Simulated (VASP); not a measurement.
# BeTe: molecular dynamics at constant pressure

BeTe, F-43m (no. 216), 216 atoms in the cell. PBE, molecular dynamics; PAW potentials Te, Be (PBE set).

Ensemble: NpT; Target temperature (K): 500; Forces from: machine-learned force field; Force field trained on: 32 atoms, 2x2x2 mesh.

## Input

INCAR:
```
SYSTEM = BeTe
ML_LMLFF = .TRUE.
ML_MODE = run
IBRION = 0
ISYM = 0
ML_OUTBLOCK = 10
TEBEG = 500
TEEND = 500
MDALGO = 3
ISIF = 3
LANGEVIN_GAMMA = 5 5
LANGEVIN_GAMMA_L = 5
PMASS = 500
NSW = 20000
POTIM = 1.0
RANDOM_SEED = 719377 0 0
```

KPOINTS:
```
k-points
0
Gamma
  1 1 1
```

POSCAR:
```
BeTe
1.0
   16.6200000000      0.0000000000      0.0000000000
    0.0000000000     16.6200000000      0.0000000000
    0.0000000000      0.0000000000     16.6200000000
Te Be
108 108
Direct
    0.0833333333      0.0833333333      0.0833333333
    0.0833333333      0.0833333333      0.4166666667
    0.0833333333      0.0833333333      0.7500000000
    0.0833333333      0.4166666667      0.0833333333
    0.0833333333      0.4166666667      0.4166666667
    0.0833333333      0.4166666667      0.7500000000
    0.0833333333      0.7500000000      0.0833333333
    0.0833333333      0.7500000000      0.4166666667
    0.0833333333      0.7500000000      0.7500000000
    0.4166666667      0.0833333333      0.0833333333
    0.4166666667      0.0833333333      0.4166666667
    0.4166666667      0.0833333333      0.7500000000
    0.4166666667      0.4166666667      0.0833333333
    0.4166666667      0.4166666667      0.4166666667
    0.4166666667      0.4166666667      0.7500000000
    0.4166666667      0.7500000000      0.0833333333
    0.4166666667      0.7500000000      0.4166666667
    0.4166666667      0.7500000000      0.7500000000
    0.7500000000      0.0833333333      0.0833333333
    0.7500000000      0.0833333333      0.4166666667
    0.7500000000      0.0833333333      0.7500000000
    0.7500000000      0.4166666667      0.0833333333
    0.7500000000      0.4166666667      0.4166666667
    0.7500000000      0.4166666667      0.7500000000
    0.7500000000      0.7500000000      0.0833333333
    0.7500000000      0.7500000000      0.4166666667
    0.7500000000      0.7500000000      0.7500000000
    0.0833333333      0.2500000000      0.2500000000
    0.0833333333      0.2500000000      0.5833333333
    0.0833333333      0.2500000000      0.9166666667
    0.0833333333      0.5833333333      0.2500000000
    0.0833333333      0.5833333333      0.5833333333
    0.0833333333      0.5833333333      0.9166666667
    0.0833333333      0.9166666667      0.2500000000
    0.0833333333      0.9166666667      0.5833333333
    0.0833333333      0.9166666667      0.9166666667
    0.4166666667      0.2500000000      0.2500000000
    0.4166666667      0.2500000000      0.5833333333
    0.4166666667      0.2500000000      0.9166666667
    0.4166666667      0.5833333333      0.2500000000
    0.4166666667      0.5833333333      0.5833333333
    0.4166666667      0.5833333333      0.9166666667
    0.4166666667      0.9166666667      0.2500000000
    0.4166666667      0.9166666667      0.5833333333
    0.4166666667      0.9166666667      0.9166666667
    0.7500000000      0.2500000000      0.2500000000
    0.7500000000      0.2500000000      0.5833333333
    0.7500000000      0.2500000000      0.9166666667
    0.7500000000      0.5833333333      0.2500000000
    0.7500000000      0.5833333333      0.5833333333
    0.7500000000      0.5833333333      0.9166666667
    0.7500000000      0.9166666667      0.2500000000
    0.7500000000      0.9166666667      0.5833333333
    0.7500000000      0.9166666667      0.9166666667
    0.2500000000      0.0833333333      0.2500000000
    0.2500000000      0.0833333333      0.5833333333
    0.2500000000      0.0833333333      0.9166666667
    0.2500000000      0.4166666667      0.2500000000
    0.2500000000      0.4166666667      0.5833333333
    0.2500000000      0.4166666667      0.9166666667
    0.2500000000      0.7500000000      0.2500000000
    0.2500000000      0.7500000000      0.5833333333
    0.2500000000      0.7500000000      0.9166666667
    0.5833333333      0.0833333333      0.2500000000
    0.5833333333      0.0833333333      0.5833333333
    0.5833333333      0.0833333333      0.9166666667
    0.5833333333      0.4166666667      0.2500000000
    0.5833333333      0.4166666667      0.5833333333
    0.5833333333      0.4166666667      0.9166666667
[... 95 lines left out ...]
    0.1666666667      0.0000000000      0.8333333333
    0.1666666667      0.3333333333      0.1666666667
    0.1666666667      0.3333333333      0.5000000000
    0.1666666667      0.3333333333      0.8333333333
    0.1666666667      0.6666666667      0.1666666667
    0.1666666667      0.6666666667      0.5000000000
    0.1666666667      0.6666666667      0.8333333333
    0.5000000000      0.0000000000      0.1666666667
    0.5000000000      0.0000000000      0.5000000000
    0.5000000000      0.0000000000      0.8333333333
    0.5000000000      0.3333333333      0.1666666667
    0.5000000000      0.3333333333      0.5000000000
    0.5000000000      0.3333333333      0.8333333333
    0.5000000000      0.6666666667      0.1666666667
    0.5000000000      0.6666666667      0.5000000000
    0.5000000000      0.6666666667      0.8333333333
    0.8333333333      0.0000000000      0.1666666667
    0.8333333333      0.0000000000      0.5000000000
    0.8333333333      0.0000000000      0.8333333333
    0.8333333333      0.3333333333      0.1666666667
    0.8333333333      0.3333333333      0.5000000000
    0.8333333333      0.3333333333      0.8333333333
    0.8333333333      0.6666666667      0.1666666667
    0.8333333333      0.6666666667      0.5000000000
    0.8333333333      0.6666666667      0.8333333333
    0.1666666667      0.1666666667      0.0000000000
    0.1666666667      0.1666666667      0.3333333333
    0.1666666667      0.1666666667      0.6666666667
    0.1666666667      0.5000000000      0.0000000000
    0.1666666667      0.5000000000      0.3333333333
    0.1666666667      0.5000000000      0.6666666667
    0.1666666667      0.8333333333      0.0000000000
    0.1666666667      0.8333333333      0.3333333333
    0.1666666667      0.8333333333      0.6666666667
    0.5000000000      0.1666666667      0.0000000000
    0.5000000000      0.1666666667      0.3333333333
    0.5000000000      0.1666666667      0.6666666667
    0.5000000000      0.5000000000      0.0000000000
    0.5000000000      0.5000000000      0.3333333333
    0.5000000000      0.5000000000      0.6666666667
    0.5000000000      0.8333333333      0.0000000000
    0.5000000000      0.8333333333      0.3333333333
    0.5000000000      0.8333333333      0.6666666667
    0.8333333333      0.1666666667      0.0000000000
    0.8333333333      0.1666666667      0.3333333333
    0.8333333333      0.1666666667      0.6666666667
    0.8333333333      0.5000000000      0.0000000000
    0.8333333333      0.5000000000      0.3333333333
    0.8333333333      0.5000000000      0.6666666667
    0.8333333333      0.8333333333      0.0000000000
    0.8333333333      0.8333333333      0.3333333333
    0.8333333333      0.8333333333      0.6666666667
```

Commands:
```
cat potpaw_PBE.64/Te/POTCAR potpaw_PBE.64/Be/POTCAR > POTCAR
cp ../ML_FF ML_FF
mpirun -np 8 vasp_std > vasp.out
```

## Result

- Mean volume (Å³/atom): 23.164
- Mean temperature of atoms and cell together (K): 497
- Standard error of the mean temperature (K): 2.8
- Relative fluctuation of the kinetic energy: 0.053
- Canonical value of that fluctuation: 0.056
- Bulk modulus from volume fluctuations (GPa): 61
- Force error on the training data (eV/Å): 0.010
- Energy error on the training data (eV/atom): 0.0001

Course of the run:

| Time (fs) | Temperature (K) | Potential energy less the first (meV/atom) | Volume (Å³/atom) |
|---|---|---|---|
| 10 | 380 | 0.0 | 21.288 |
| 1520 | 509 | 27.9 | 23.093 |
| 3030 | 519 | 29.3 | 23.006 |
| 4550 | 499 | 28.7 | 23.285 |
| 6230 | 492 | 23.8 | 23.152 |
| 7740 | 518 | 29.2 | 23.289 |
| 9250 | 487 | 29.6 | 23.291 |
| 10760 | 499 | 31.5 | 23.238 |
| 12270 | 520 | 30.1 | 23.111 |
| 13780 | 472 | 30.2 | 23.195 |
| 15460 | 565 | 27.3 | 22.924 |
| 16980 | 454 | 32.5 | 23.299 |
| 18490 | 496 | 28.8 | 23.200 |
| 20000 | 478 | 25.9 | 23.316 |

REPORT:
```
MDALGO =   3
        LANGEVIN_GAMMA =     5.000    5.000
      LANGEVIN_GAMMA_L =     5.000
               SCALING =       0
                 CNEXP =     9.000   14.000
                 PMASS =   500.00000
   LATTICE_CONSTRAINTS =   T T T (X,Y,Z) = 9 degree(s) of freedom
           RANDOM_SEED =            719377                0                0

   original number of atomic DOF:        648
   number of independent constraints:      0
   number of active DOF:                 648

  Atomic velocities initialized by STEP_tb

  Lattice velocities initialized by STEP_tb

========================================
         MD step No.      10
========================================

   p_b>      0.000     44.519      2.500     47.018

   t_b>    500.000    373.204    894.106    380.340

  >Energies
                    E_tot             E_pot             E_kin               EPS                ES
   e_b>   -0.80587341E+03   -0.81664011E+03    0.10766703E+02    0.00000000E+00    0.00000000E+00

           RANDOM_SEED =            719377            14454                0

[... steps left out ...]

========================================
         MD step No.   20000
========================================

   p_b>      0.000     -6.803      2.845     -3.958

   t_b>    500.000    480.607    259.811    477.582

  >Energies
                    E_tot             E_pot             E_kin               EPS                ES
   e_b>   -0.79752570E+03   -0.81104515E+03    0.13519446E+02    0.00000000E+00    0.00000000E+00

           RANDOM_SEED =            719377           281314               26
```

OSZICAR:
```
10 T=   380. E= -.80587341E+03 F= -.81664011E+03 E0= -.81664011E+03  EK= 0.10767E+02 SP= 0.00E+00 SK= 0.00E+00
     20 T=   302. E= -.80498522E+03 F= -.81353674E+03 E0= -.81353674E+03  EK= 0.85515E+01 SP= 0.00E+00 SK= 0.00E+00
     30 T=   431. E= -.80491057E+03 F= -.81711352E+03 E0= -.81711352E+03  EK= 0.12203E+02 SP= 0.00E+00 SK= 0.00E+00
     40 T=   424. E= -.80468678E+03 F= -.81669499E+03 E0= -.81669499E+03  EK= 0.12008E+02 SP= 0.00E+00 SK= 0.00E+00
     50 T=   301. E= -.80416961E+03 F= -.81269941E+03 E0= -.81269941E+03  EK= 0.85298E+01 SP= 0.00E+00 SK= 0.00E+00
     60 T=   334. E= -.80407314E+03 F= -.81353332E+03 E0= -.81353332E+03  EK= 0.94602E+01 SP= 0.00E+00 SK= 0.00E+00
     70 T=   416. E= -.80412964E+03 F= -.81591876E+03 E0= -.81591876E+03  EK= 0.11789E+02 SP= 0.00E+00 SK= 0.00E+00
     80 T=   393. E= -.80333349E+03 F= -.81445494E+03 E0= -.81445494E+03  EK= 0.11121E+02 SP= 0.00E+00 SK= 0.00E+00
     90 T=   368. E= -.80290060E+03 F= -.81333190E+03 E0= -.81333190E+03  EK= 0.10431E+02 SP= 0.00E+00 SK= 0.00E+00
    100 T=   389. E= -.80253565E+03 F= -.81354718E+03 E0= -.81354718E+03  EK= 0.11012E+02 SP= 0.00E+00 SK= 0.00E+00
[... left out ...]
  16920 T=   495. E= -.79654380E+03 F= -.81054946E+03 E0= -.81054946E+03  EK= 0.14006E+02 SP= 0.00E+00 SK= 0.00E+00
  17440 T=   462. E= -.79687264E+03 F= -.80994313E+03 E0= -.80994313E+03  EK= 0.13070E+02 SP= 0.00E+00 SK= 0.00E+00
  17950 T=   522. E= -.79619819E+03 F= -.81098679E+03 E0= -.81098679E+03  EK= 0.14789E+02 SP= 0.00E+00 SK= 0.00E+00
  18460 T=   483. E= -.79662630E+03 F= -.81028528E+03 E0= -.81028528E+03  EK= 0.13659E+02 SP= 0.00E+00 SK= 0.00E+00
  18970 T=   513. E= -.79449466E+03 F= -.80901654E+03 E0= -.80901654E+03  EK= 0.14522E+02 SP= 0.00E+00 SK= 0.00E+00
  19490 T=   458. E= -.79677055E+03 F= -.80972851E+03 E0= -.80972851E+03  EK= 0.12958E+02 SP= 0.00E+00 SK= 0.00E+00
  20000 T=   478. E= -.79752570E+03 F= -.81104515E+03 E0= -.81104515E+03  EK= 0.13519E+02 SP= 0.00E+00 SK= 0.00E+00
```

Limits: the forces come from a machine-learned force field (ML_FF) trained on 32 atoms, 2x2x2 mesh in a run that isn't shown, not from a calculation at each step.

VASP 6.6.1 took 416 s on 8 cores (Intel Xeon Platinum 8259CL @ 2.50GHz (Skylake/Cascade Lake)), a shared host.
